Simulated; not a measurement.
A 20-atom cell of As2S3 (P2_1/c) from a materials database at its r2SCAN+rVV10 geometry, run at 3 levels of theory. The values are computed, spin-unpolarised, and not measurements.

The r2SCAN input:
```yaml
crystal:
  lattice:
    - [4.2771696858, 0.0, 0.0002674529]
    - [0.0, 9.6341582209, 0.0]
    - [-4.1792622104, 0.0, 11.4552602555]
  atoms:
    - { symbol: As, position: [0.3757460376, 0.1791112633, 0.5125354438] }
    - { symbol: As, position: [0.6242539624, 0.6791112633, 0.9874645562] }
    - { symbol: As, position: [0.6242539624, 0.8208887367, 0.4874645562] }
    - { symbol: As, position: [0.3757460376, 0.3208887367, 0.0125354438] }
    - { symbol: As, position: [0.0986779067, 0.3073350392, 0.7339934363] }
    - { symbol: As, position: [0.9013220933, 0.8073350392, 0.7660065637] }
    - { symbol: As, position: [0.9013220933, 0.6926649608, 0.2660065637] }
    - { symbol: As, position: [0.0986779067, 0.1926649608, 0.2339934363] }
    - { symbol: S, position: [0.9423462321, 0.2057557772, 0.8773627227] }
    - { symbol: S, position: [0.0576537679, 0.7057557772, 0.6226372773] }
    - { symbol: S, position: [0.0576537679, 0.7942442228, 0.1226372773] }
    - { symbol: S, position: [0.9423462321, 0.2942442228, 0.3773627227] }
    - { symbol: S, position: [0.1664981463, 0.1026076631, 0.6512861757] }
    - { symbol: S, position: [0.8335018537, 0.6026076631, 0.8487138243] }
    - { symbol: S, position: [0.8335018537, 0.8973923369, 0.3487138243] }
    - { symbol: S, position: [0.1664981463, 0.3973923369, 0.1512861757] }
    - { symbol: S, position: [0.6128421458, 0.1221468302, 0.0992502287] }
    - { symbol: S, position: [0.3871578542, 0.6221468302, 0.4007497713] }
    - { symbol: S, position: [0.3871578542, 0.8778531698, 0.9007497713] }
    - { symbol: S, position: [0.6128421458, 0.3778531698, 0.5992502287] }
kpoints:
  mp_grid: { grid: [6, 4, 2] }
  band_path:
    path:
      - [0.0, 0.0, 0.0]
      - [0.0, 0.5, 0.0]
      - [0.0, 0.5, 0.5]
      - [0.0, 0.0, 0.5]
      - [-0.5, 0.0, 0.5]
      - [-0.5, 0.5, 0.5]
      - [-0.5, 0.5, 0.0]
      - [-0.5, 0.0, 0.0]
      - [-0.078125, 0.265625, 0.333333]
      - [0.0, 0.0, 0.2]
    npoints: 1
hamiltonian:
  xc: r2scan
scf:
  occupations: { method: fixed }
  n_extra_bands: 9
output:
  forces: true
  stress: true
  eigenvalues: true
```

Main results, then, where recorded, the levels near the gap in eV from the Fermi energy (columns number the bands from 0), one row a point of the path (Γ, Z, D, B, A, E, C₂, Y₂, (-0.078, 0.266, 1/3), B–Γ (0.60)):
```
Crystal: 20 atoms, lattice volume = 472.047 Å³
Symmetry: 4 space group operations
Space group: P21/c (ITA 14)
```
```
Basis set: ecut = 500 eV, 11993 PW (Γ)
k-points: 24 of 48
SCF 1 converged in 8 iterations: F = -49789.676070 eV  dr2 = 2.30e-8
Free energy (F): -49789.676070 eV
Fermi energy:    5.217813 eV
--- Forces (eV/Å), atoms counted from 1 ---
  atom   1  As    -0.03395      0.03942      0.02128
  atom   2  As      0.03395      0.03942    -0.02128
  atom   3  As      0.03395    -0.03942    -0.02128
  atom   4  As    -0.03395    -0.03942      0.02128
  atom   5  As    -0.03147    -0.04119    -0.01653
  atom   6  As      0.03147    -0.04119      0.01653
  atom   7  As      0.03147      0.04119      0.01653
  atom   8  As    -0.03147      0.04119    -0.01653
  atom   9  S       0.04549      0.03843      0.00245
  atom  10  S     -0.04549      0.03843    -0.00245
  atom  11  S     -0.04549    -0.03843    -0.00245
  atom  12  S       0.04549    -0.03843      0.00245
  atom  13  S       0.00657      0.04833    -0.01122
  atom  14  S     -0.00657      0.04833      0.01122
  atom  15  S     -0.00657    -0.04833      0.01122
  atom  16  S       0.00657    -0.04833    -0.01122
  atom  17  S       0.01170      0.04332      0.00788
  atom  18  S     -0.01170      0.04332    -0.00788
  atom  19  S     -0.01170    -0.04332    -0.00788
  atom  20  S       0.01170    -0.04332      0.00788
--- Stress (GPa, compression-positive) ---
        0.815989       0.000000      -0.002482
        0.000000       0.754698       0.000000
       -0.002481       0.000000       0.728578
  P = ⅓ Tr σ = 0.7664 GPa (7.664 kbar)
```
```tsv
band_91	band_92	band_93	band_94	band_95	band_96	band_97	band_98
-0.713	-0.623	-0.589	-0.360	-0.209	2.163	2.375	2.573
-0.687	-0.548	-0.548	-0.480	-0.480	2.157	2.157	2.727
-0.763	-0.521	-0.521	-0.335	-0.335	2.219	2.219	2.640
-0.764	-0.463	-0.463	-0.264	-0.264	2.177	2.177	2.651
-0.828	-0.658	-0.658	-0.381	-0.381	2.888	2.888	3.350
-0.702	-0.514	-0.514	-0.468	-0.468	2.740	2.740	3.227
-0.688	-0.387	-0.387	-0.159	-0.159	2.788	2.788	3.013
-0.771	-0.461	-0.368	-0.274	0.000	2.949	2.970	3.098
-0.729	-0.581	-0.431	-0.358	-0.319	2.096	2.407	2.582
-0.674	-0.569	-0.507	-0.354	-0.217	2.157	2.370	2.539
```

With r2SCAN the valence top lies at Y₂ and the conduction bottom at k = (-0.078, 0.266, 1/3), 2.10 eV higher; the smallest vertical gap, at Γ, is 2.37 eV.

HSE06. Against the first input these blocks differ (the band path and keys that only write files left aside):
```yaml
kpoints:
  mp_grid: { grid: [4, 2, 2] }
hamiltonian:
  xc: hse06
```

```
Basis set: ecut = 420 eV, 9183 PW (Γ)
k-points: 12 of 16
SCF 1 stopped early in 5 iterations: F = -49676.215599 eV  dr2 = 2.85e-5
Exchange kernel: α = 0.2500, screened, ω = 0.2079 Å⁻¹, Wigner–Seitz truncation, v(0) = 1043.6914 eV·Å³, q-mesh 4×2×2
SCF 2 stopped early in 8 iterations: F = -49690.945233 eV  dr2 = 1.96e-5
hybrid outer 1: dexx = +1.021e-1 eV, tail = 6.13e-4 eV
SCF 3 converged in 7 iterations: F = -49690.946347 eV  dr2 = 5.05e-9
hybrid outer 2: dexx = +6.267e-6 eV, tail = 2.08e-7 eV, Δε = 1.57e-3 eV, ΔF = 4.46e-3 eV/Å
SCF 4 converged in 2 iterations: F = -49690.946347 eV  dr2 = 1.43e-9
hybrid outer 3: dexx = +3.728e-9 eV, tail = 3.78e-9 eV, Δε = 3.39e-5 eV, ΔF = 3.09e-4 eV/Å
Free energy (F): -49690.946347 eV
Fermi energy:    4.876318 eV
--- Forces (eV/Å), atoms counted from 1 ---
  atom   1  As    -0.11453      0.15589      0.06387
  atom   2  As      0.11453      0.15589    -0.06387
  atom   3  As      0.11453    -0.15589    -0.06387
  atom   4  As    -0.11453    -0.15589      0.06387
  atom   5  As    -0.10511    -0.17368    -0.04634
  atom   6  As      0.10511    -0.17368      0.04634
  atom   7  As      0.10511      0.17368      0.04634
  atom   8  As    -0.10511      0.17368    -0.04634
  atom   9  S       0.19244      0.17595      0.00247
  atom  10  S     -0.19244      0.17595    -0.00247
  atom  11  S     -0.19244    -0.17595    -0.00247
  atom  12  S       0.19244    -0.17595      0.00247
  atom  13  S       0.00416      0.23990    -0.06320
  atom  14  S     -0.00416      0.23990      0.06320
  atom  15  S     -0.00416    -0.23990      0.06320
  atom  16  S       0.00416    -0.23990    -0.06320
  atom  17  S       0.00927      0.21325      0.04312
  atom  18  S     -0.00927      0.21325    -0.04312
  atom  19  S     -0.00927    -0.21325    -0.04312
  atom  20  S       0.00927    -0.21325      0.04312
--- Stress (GPa, compression-positive) ---
        0.396962       0.000000       0.011442
        0.000000       0.344346       0.000000
        0.011442       0.000000      -0.179533
  P = ⅓ Tr σ = 0.1873 GPa (1.873 kbar)
```
```tsv
band_91	band_92	band_93	band_94	band_95	band_96	band_97	band_98
-0.702	-0.677	-0.658	-0.357	-0.189	2.751	3.012	3.214
-0.700	-0.605	-0.605	-0.483	-0.483	2.794	2.794	3.303
-0.796	-0.540	-0.540	-0.347	-0.347	2.848	2.848	3.279
-0.809	-0.501	-0.501	-0.256	-0.256	2.790	2.790	3.277
-0.866	-0.666	-0.666	-0.396	-0.396	3.525	3.525	4.021
-0.749	-0.521	-0.521	-0.466	-0.466	3.375	3.375	3.879
-0.709	-0.401	-0.401	-0.142	-0.142	3.424	3.424	3.662
-0.739	-0.485	-0.354	-0.248	0.000	3.605	3.621	3.751
-0.793	-0.610	-0.459	-0.361	-0.322	2.711	3.050	3.215
-0.723	-0.600	-0.559	-0.350	-0.199	2.753	3.001	3.157
```

The HSE06 gap is indirect, 2.71 eV (Y₂ to k = (-0.078, 0.266, 1/3)), below the direct gap of 2.94 eV at Γ. The mean stress, +0.2 GPa, is small, and the program warns that its thresholds are loose for a hybrid's stress.

PBE0. Against the first input these blocks differ (the band path and keys that only write files left aside):
```yaml
kpoints:
  mp_grid: { grid: [4, 2, 2] }
hamiltonian:
  xc: pbe0
```

```
Basis set: ecut = 420 eV, 9183 PW (Γ)
k-points: 12 of 16
SCF 1 stopped early in 5 iterations: F = -49676.215917 eV  dr2 = 2.84e-5
Exchange kernel: α = 0.2500, full range, Wigner–Seitz truncation, v(0) = 13118.7254 eV·Å³, q-mesh 4×2×2
SCF 2 stopped early in 8 iterations: F = -49693.020710 eV  dr2 = 4.76e-5
hybrid outer 1: dexx = +1.500e-1 eV, tail = 8.33e-4 eV
SCF 3 converged in 9 iterations: F = -49693.022157 eV  dr2 = 1.82e-9
hybrid outer 2: dexx = +1.915e-5 eV, tail = 3.89e-7 eV, Δε = 1.72e-3 eV, ΔF = 4.36e-3 eV/Å
SCF 4 converged in 2 iterations: F = -49693.022158 eV  dr2 = 3.17e-9
hybrid outer 3: dexx = +9.009e-9 eV, tail = 7.21e-9 eV, Δε = 2.68e-5 eV, ΔF = 3.02e-4 eV/Å
Free energy (F): -49693.022158 eV
Fermi energy:    4.511861 eV
--- Forces (eV/Å), atoms counted from 1 ---
  atom   1  As    -0.13037      0.17161      0.06955
  atom   2  As      0.13037      0.17161    -0.06955
  atom   3  As      0.13037    -0.17161    -0.06955
  atom   4  As    -0.13037    -0.17161      0.06955
  atom   5  As    -0.12292    -0.18581    -0.05055
  atom   6  As      0.12292    -0.18581      0.05055
  atom   7  As      0.12292      0.18581      0.05055
  atom   8  As    -0.12292      0.18581    -0.05055
  atom   9  S       0.20943      0.19025      0.00127
  atom  10  S     -0.20943      0.19025    -0.00127
  atom  11  S     -0.20943    -0.19025    -0.00127
  atom  12  S       0.20943    -0.19025      0.00127
  atom  13  S       0.01317      0.25578    -0.06911
  atom  14  S     -0.01317      0.25578      0.06911
  atom  15  S     -0.01317    -0.25578      0.06911
  atom  16  S       0.01317    -0.25578    -0.06911
  atom  17  S       0.01841      0.23130      0.04777
  atom  18  S     -0.01841      0.23130    -0.04777
  atom  19  S     -0.01841    -0.23130    -0.04777
  atom  20  S       0.01841    -0.23130      0.04777
--- Stress (GPa, compression-positive) ---
        0.294484       0.000000       0.004209
        0.000000       0.196183       0.000000
        0.004209       0.000000      -0.315256
  P = ⅓ Tr σ = 0.0585 GPa (0.585 kbar)
```
```tsv
band_91	band_92	band_93	band_94	band_95	band_96	band_97	band_98
-0.712	-0.695	-0.667	-0.359	-0.193	3.451	3.715	3.921
-0.709	-0.618	-0.618	-0.492	-0.492	3.498	3.498	4.008
-0.808	-0.550	-0.550	-0.354	-0.354	3.552	3.552	3.986
-0.822	-0.511	-0.511	-0.260	-0.260	3.490	3.490	3.985
-0.884	-0.680	-0.680	-0.406	-0.406	4.228	4.228	4.736
-0.766	-0.533	-0.533	-0.474	-0.474	4.079	4.079	4.588
-0.714	-0.408	-0.408	-0.142	-0.142	4.126	4.126	4.369
-0.739	-0.494	-0.356	-0.249	0.000	4.308	4.325	4.458
-0.804	-0.621	-0.464	-0.366	-0.324	3.405	3.758	3.918
-0.734	-0.610	-0.570	-0.353	-0.203	3.454	3.703	3.859
```

PBE0 gives an indirect gap of 3.40 eV, from Y₂ to k = (-0.078, 0.266, 1/3); the least direct gap is 3.64 eV at Γ. The mean stress, +0.1 GPa, is small, and the program warns that its thresholds are loose for a hybrid's stress.

The hybrids run on coarser meshes, which limits their stresses and small splittings of levels.

Totals of different functionals can't be compared.

Spin-orbit coupling is left out.

The meshes of the hybrids are coarse, so their gaps aren't converged to the digits shown.

Cost: 6 timed runs behind this (inputs of 20 atoms) took 21 s to 3.9 min of wall time each (median 72 s), on one NVIDIA H100 GPU, with 2 threads of AMD EPYC 7R13 (Zen 3). Among them: PBE band structure, 21 s; r2SCAN single point, 29 s; r2SCAN+rVV10 relaxation, 56 s; PBE0 single point, 2.6 min; HSE06 single point, 3.9 min. Each time covers all that its run computed. The hosts were shared, so the times are rough. The program was a development build.
